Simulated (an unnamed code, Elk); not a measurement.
CsAu: density and ELF between two neighbours

```
Cs Au
1.0
     4.25800    0.00000    0.00000
     0.00000    4.25800    0.00000
     0.00000    0.00000    4.25800
Cs Au
1 1
Direct
  0.50000 0.50000 0.50000
  0.00000 0.00000 0.00000
```

Atom numbers follow the list: Cs1, Au2.

Structure: COD 1517937, as refined from experiment and not relaxed.

No spin–orbit coupling, which matters for the heavy atoms here.

Method: DFT, PBE, all-electron APW+lo, Dirac cores, scalar-relativistic bands in Elk 11.2.3 with local patches.

Numerical set-up: a Γ-centred 8×8×8 k mesh, Fermi–Dirac smearing of 0.0272 eV, R·Kmax = 8 on the mean sphere radius, lmax = 10, no spin polarisation; Elk's stock basis has no local orbital for empty d or f shells, so empty levels can lie too high; the unnamed code's LAPW agrees with Elk's plain run of this crystal within 0.15 eV in the gap (where the two part, Elk's levels and gaps are left out).

The line runs from the nucleus of Au2 to its nearest neighbour, Cs1 or a periodic image of it, 3.688 Å away.

Sphere radii: Cs 2.80, Au 2.80 bohr.

The ELF can kink where the line crosses a sphere's surface.

Rows next to the minimum are withheld:

```
x (Å)  density (e/Å³)   ELF
0.125             771  0.31
0.313              68  0.45
0.500            12.6  0.55
0.688            4.23  0.61
0.875             1.5  0.46
1.063           0.619  0.38
1.250           0.297  0.35
2.375           0.256  0.64
2.563           0.518  0.78
2.750           0.999  0.69
2.938            1.93  0.33
3.125            6.25  0.39
3.313            32.7  0.77
3.500             188  0.49
```

Q: Where is the density lowest on the line, and how low?

A: 0.073 e/Å³, about 1.88 Å from Au2, where the ELF is 0.06.

Wall time with 2 atoms in the input: unnamed code, 29 s, on one thread (processor not recorded). Time covers all that its run computed. The unnamed code was a development build.
